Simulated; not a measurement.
# KNbO3: biaxial against axial strain, part 2 of 2

This session takes KNbO3 and sets out to strain the cell in the xy plane and along z independently.

DFT PBE, scalar-relativistic, plane waves, PAW.

## 8. Point p = 0.000, q = 0.050

Input file input.yaml:

```yaml
crystal:
  lattice:
    - [2.8596494259, 1.6510193658, 2.4621162299]
    - [-2.8596494259, 1.6510193658, 2.4621162299]
    - [0.0, -3.3020387317, 2.4621162299]
  atoms:
    - { symbol: K, position: [0.98673772, 0.98673772, 0.98673772] }
    - { symbol: Nb, position: [0.49694733, 0.49694733, 0.49694733] }
    - { symbol: O, position: [0.96885775, 0.4704781, 0.4704781] }
    - { symbol: O, position: [0.4704781, 0.96885775, 0.4704781] }
    - { symbol: O, position: [0.4704781, 0.4704781, 0.96885775] }
basis:
  ecutwfc: 420
kpoints:
  mp_grid: { grid: [9, 9, 9] }
hamiltonian:
  xc: pbe
scf:
  occupations: { method: gaussian, width: 0.05 }
output:
  forces: true
  stress: true
  eigenvalues: true
```

Started as:

```console
$ dft run input.yaml --threads 1 --pin off --max-ram 1228MiB --backend cpu --events-out ev --progress --plain --runs-dir out
```

What it wrote, shortened:

```text
[...]
SCF converged after 6 iterations
Free energy (F): -7797.454158 eV
[...]
E sigma→0 (E₀):  -7797.454158 eV
Fermi energy:    8.254385 eV
[...]
--- Forces (eV/Å), atoms counted from 1 ---
  atom   1  K      0.00000000    -0.00000000     0.02267909
  atom   2  Nb     0.00000000    -0.00000000     0.94567462
  atom   3  O     -0.44967472    -0.25961982    -0.32278021
  atom   4  O      0.44967472    -0.25961982    -0.32278021
  atom   5  O      0.00000000     0.51923964    -0.32278021
[...]
--- Stress (GPa, compression-positive) ---
       -4.918076      -0.000000       0.000000
       -0.000000      -4.918076       0.000000
        0.000000       0.000000     -12.134101
  P = ⅓ Tr σ = -7.3234 GPa (-73.234 kbar)
--- Band table (eV; the first three rows and the last of 85) ---
  k-point 0: bands = ["-47.7350", "-23.8007", "-23.8007", "-23.7531", "-20.1424", "-9.6011", "-9.1420", "-9.1420", "-3.6802", "-3.6802", "-3.6408", "4.9971", "5.1364", "5.1364", "5.9002", "5.9002", "5.9996", "6.4385", "6.4385", "6.4531", "9.3010", "9.3010", "9.5830", "12.3377", "12.3377"]
[...]
```

It took 6.7 s on 1 thread of an x86-64 CPU, shared host; peak memory 0.49 GiB.

## 9. At p = 0.050, q = -0.050

Changes to input.yaml since step 8:

```diff
@@ -2,5 +2,5 @@
   lattice:
-    - [2.8596494259, 1.6510193658, 2.4621162299]
-    - [-2.8596494259, 1.6510193658, 2.4621162299]
-    - [0.0, -3.3020387317, 2.4621162299]
+    - [3.0026318972, 1.7335703341, 2.2276289699]
+    - [-3.0026318972, 1.7335703341, 2.2276289699]
+    - [0.0, -3.4671406683, 2.2276289699]
   atoms:
```

Started as:

```console
$ dft run input.yaml --threads 1 --pin off --max-ram 1228MiB --backend cpu --events-out ev --progress --plain --runs-dir out
```

What it wrote, shortened:

```text
Warning: RAYON_NUM_THREADS=1 ignored (pool sized by the plan → 1); use --threads N
[...]
Pseudopotentials: kind: paw
Pseudopotential: K, paw, valence charge 9, recommended cutoff 420 eV (normal), K.paw
Pseudopotential: Nb, paw, valence charge 13, recommended cutoff 420 eV (normal), Nb.paw
Pseudopotential: O, paw, valence charge 6, recommended cutoff 420 eV (normal), O.paw
Functional definition: PBE
[...]
Crystal: 5 atoms, lattice volume = 69.573 Å³
Basis set: ecut = 420 eV, 1333 PW (Γ), exchange–correlation on 60×60×60 points (8 copies of the dense FFT grid, shifted against one another)
Bands: 25, of which v1, the nominal top of the filled ones, is band 20 counted from 1 (19 counted from 0)
Symmetry: 6 space group operations
Space group: R3m (ITA 160), of the structure as read, at distance tolerance 4.1e-5 Å
k-points: 85 of 729 (time reversal used)
[...]
SCF iter   1: F=—  HF=-7797.245517 eV  |F-HF|=—  |Δ(HF+E_count)|=         —  Δρ=1.90e-3  dr2=1.28e-3  ethr=1.77e-3  ⟨swp⟩=6.0  Hψ=10472  notcnv=0
[...]
SCF iter   6: F=-7797.245998 eV  HF=-7797.245998 eV  |F-HF|=1.38e-9  |Δ(HF+E_count)|=   2.11e-7  Δρ=5.77e-6  dr2=2.81e-8  ethr=2.50e-10  ⟨swp⟩=6.3  Hψ=10246  notcnv=0
[...]
SCF converged after 6 iterations
Free energy (F): -7797.245998 eV
[...]
E sigma→0 (E₀):  -7797.245998 eV
Fermi energy:    8.315313 eV
[...]
--- Forces (eV/Å), atoms counted from 1 ---
  atom   1  K      0.00000000     0.00000000    -0.02594561
  atom   2  Nb     0.00000000    -0.00000000     0.55259168
  atom   3  O     -0.68457487    -0.39523949    -0.17554124
  atom   4  O      0.68457487    -0.39523949    -0.17554124
  atom   5  O      0.00000000     0.79047898    -0.17554124
[...]
--- Stress (GPa, compression-positive) ---
      -13.868723      -0.000000      -0.000000
       -0.000000     -13.868723      -0.000000
       -0.000000      -0.000000       3.527704
  P = ⅓ Tr σ = -8.0699 GPa (-80.699 kbar)
--- Band table (eV; the first three rows and the last of 85) ---
[... band rows left out ...]
[...]
```

Wall time 6.2 s (1 thread of an x86-64 CPU, shared host); peak memory 0.49 GiB.

## 10. At p = 0.050, q = 0.000

Changes to input.yaml since step 9:

```diff
@@ -2,5 +2,5 @@
   lattice:
-    - [3.0026318972, 1.7335703341, 2.2276289699]
-    - [-3.0026318972, 1.7335703341, 2.2276289699]
-    - [0.0, -3.4671406683, 2.2276289699]
+    - [3.0026318972, 1.7335703341, 2.3448725999]
+    - [-3.0026318972, 1.7335703341, 2.3448725999]
+    - [0.0, -3.4671406683, 2.3448725999]
   atoms:
```

Started as:

```console
$ dft run input.yaml --threads 1 --pin off --max-ram 1228MiB --backend cpu --events-out ev --progress --plain --runs-dir out
```

What it wrote, shortened:

```text
[...]
SCF converged after 6 iterations
Free energy (F): -7797.191206 eV
[...]
E sigma→0 (E₀):  -7797.191206 eV
Fermi energy:    7.617479 eV
[...]
--- Forces (eV/Å), atoms counted from 1 ---
  atom   1  K      0.00000000    -0.00000000     0.00672667
  atom   2  Nb     0.00000000    -0.00000000     1.03938587
  atom   3  O     -0.86690953    -0.50051045    -0.34869549
  atom   4  O      0.86690953    -0.50051045    -0.34869549
  atom   5  O     -0.00000000     1.00102091    -0.34869549
[...]
--- Stress (GPa, compression-positive) ---
      -16.747561      -0.000000       0.000000
        0.000000     -16.747561      -0.000000
       -0.000000      -0.000000      -7.882025
  P = ⅓ Tr σ = -13.7924 GPa (-137.924 kbar)
--- Band table (eV; the first three rows and the last of 85) ---
  k-point 0: bands = ["-48.5767", "-24.5833", "-24.5592", "-24.5592", "-20.7957", "-10.0747", "-9.6099", "-9.6099", "-4.3402", "-4.2944", "-4.2944", "4.4474", "4.4474", "4.4978", "5.6003", "5.6003", "5.7086", "5.7201", "5.7276", "5.7276", "8.5799", "8.5799", "8.6624", "11.2295", "11.2295"]
[...]
```

Run time: 6.3 s. Hardware: 1 thread of an x86-64 CPU, shared host; peak memory 0.5 GiB.

## 11. Point p = 0.050, q = 0.050

Changes to input.yaml since step 10:

```diff
@@ -2,5 +2,5 @@
   lattice:
-    - [3.0026318972, 1.7335703341, 2.3448725999]
-    - [-3.0026318972, 1.7335703341, 2.3448725999]
-    - [0.0, -3.4671406683, 2.3448725999]
+    - [3.0026318972, 1.7335703341, 2.4621162299]
+    - [-3.0026318972, 1.7335703341, 2.4621162299]
+    - [0.0, -3.4671406683, 2.4621162299]
   atoms:
```

Started as:

```console
$ dft run input.yaml --threads 1 --pin off --max-ram 1228MiB --backend cpu --events-out ev --progress --plain --runs-dir out
```

What it wrote, shortened:

```text
[...]
SCF converged after 7 iterations
Free energy (F): -7796.903984 eV
[...]
E sigma→0 (E₀):  -7796.903984 eV
Fermi energy:    6.979615 eV
[...]
--- Forces (eV/Å), atoms counted from 1 ---
  atom   1  K      0.00000000    -0.00000000     0.03734530
  atom   2  Nb     0.00000000    -0.00000000     1.61119284
  atom   3  O     -1.04865642    -0.60544207    -0.54950310
  atom   4  O      1.04865642    -0.60544207    -0.54950310
  atom   5  O      0.00000000     1.21088414    -0.54950310
[...]
--- Stress (GPa, compression-positive) ---
      -18.511093      -0.000000       0.000000
       -0.000000     -18.511093      -0.000000
       -0.000000      -0.000000     -16.901110
  P = ⅓ Tr σ = -17.9744 GPa (-179.744 kbar)
--- Band table (eV; the first three rows and the last of 85) ---
  k-point 0: bands = ["-49.3180", "-25.2745", "-25.2742", "-25.2742", "-21.4303", "-10.5051", "-10.0660", "-10.0660", "-4.9346", "-4.9327", "-4.9327", "3.8893", "3.9349", "3.9349", "5.0050", "5.0050", "5.0628", "5.2211", "5.2211", "5.3051", "7.8972", "7.8972", "8.0554", "10.3089", "10.3089"]
[...]
```

It took 6.6 s on 1 thread of an x86-64 CPU, shared host; peak memory 0.5 GiB.

## 12. At p = -0.050, q = -0.025

Changes to input.yaml since step 11:

```diff
@@ -2,5 +2,5 @@
   lattice:
-    - [3.0026318972, 1.7335703341, 2.4621162299]
-    - [-3.0026318972, 1.7335703341, 2.4621162299]
-    - [0.0, -3.4671406683, 2.4621162299]
+    - [2.7166669546, 1.5684683975, 2.2862507849]
+    - [-2.7166669546, 1.5684683975, 2.2862507849]
+    - [0.0, -3.1369367951, 2.2862507849]
   atoms:
```

Started as:

```console
$ dft run input.yaml --threads 1 --pin off --max-ram 1228MiB --backend cpu --events-out ev --progress --plain --runs-dir out
```

What it wrote, shortened:

```text
[...]
SCF converged after 6 iterations
Free energy (F): -7796.944784 eV
[...]
E sigma→0 (E₀):  -7796.944784 eV
Fermi energy:    10.868505 eV
[...]
--- Forces (eV/Å), atoms counted from 1 ---
  atom   1  K     -0.00000000     0.00000000    -0.09148464
  atom   2  Nb     0.00000000     0.00000000    -1.25603184
  atom   3  O      0.96475131     0.55699943     0.44917344
  atom   4  O     -0.96475131     0.55699943     0.44917344
  atom   5  O      0.00000000    -1.11399886     0.44917344
[...]
--- Stress (GPa, compression-positive) ---
       30.767959       0.000000       0.000000
        0.000000      30.767959       0.000000
        0.000000       0.000000      23.876701
  P = ⅓ Tr σ = 28.4709 GPa (284.709 kbar)
--- Band table (eV; the first three rows and the last of 85) ---
  k-point 0: bands = ["-44.5291", "-20.8452", "-20.8452", "-20.7614", "-17.5860", "-7.6885", "-7.2742", "-7.2742", "-1.1658", "-1.1658", "-1.1244", "7.5166", "7.6067", "7.6067", "8.0195", "8.0195", "8.3256", "8.5186", "8.7998", "8.7998", "12.1581", "12.1581", "12.5181", "16.5538", "16.5538"]
[...]
```

It took 5.7 s on 1 thread of an x86-64 CPU, shared host; peak memory 0.48 GiB.

## 13. Results of the scan

Energy above the undisturbed cell in meV/atom; points alike by symmetry are filled in, and a dash was not computed:

```csv
p \ q,-0.050,-0.025,0.000,0.025,0.050
-0.050,182.7,128.4,92.7,–,69.8
-0.025,–,–,–,–,–
0.000,28.8,–,0.0,–,26.6
0.025,–,–,–,–,–
0.050,68.2,–,79.2,–,136.6
```

Pressure in GPa:

```csv
p \ q,-0.050,-0.025,0.000,0.025,0.050
-0.050,36.0,28.5,21.8,–,10.8
-0.025,–,–,–,–,–
0.000,8.8,–,-0.4,–,-7.3
0.025,–,–,–,–,–
0.050,-8.1,–,-13.8,–,-18.0
```

Gap on the mesh in eV:

```csv
p \ q,-0.050,-0.025,0.000,0.025,0.050
-0.050,2.65,2.58,2.50,–,2.28
-0.025,–,–,–,–,–
0.000,2.32,–,2.23,–,2.09
0.025,–,–,–,–,–
0.050,1.96,–,1.92,–,1.84
```

## 14. What came out

This closing draws on all 2 parts.

```
                         quantity                                        value
                    highest point  182.7 meV/atom at (p, q) = (-0.050, -0.050)
lowest point away from the origin              26.6 meV/atom at (0.000, 0.050)
```

The undisturbed cell is the lowest computed point. At |p| = |q| = 0.050, points where p and q have the same sign cost 159.7 meV/atom on average, those of opposite sign 69.0: stretching in the plane is cheaper with a contraction along z. The gap on the mesh runs from 1.84 to 2.65 eV over the map.
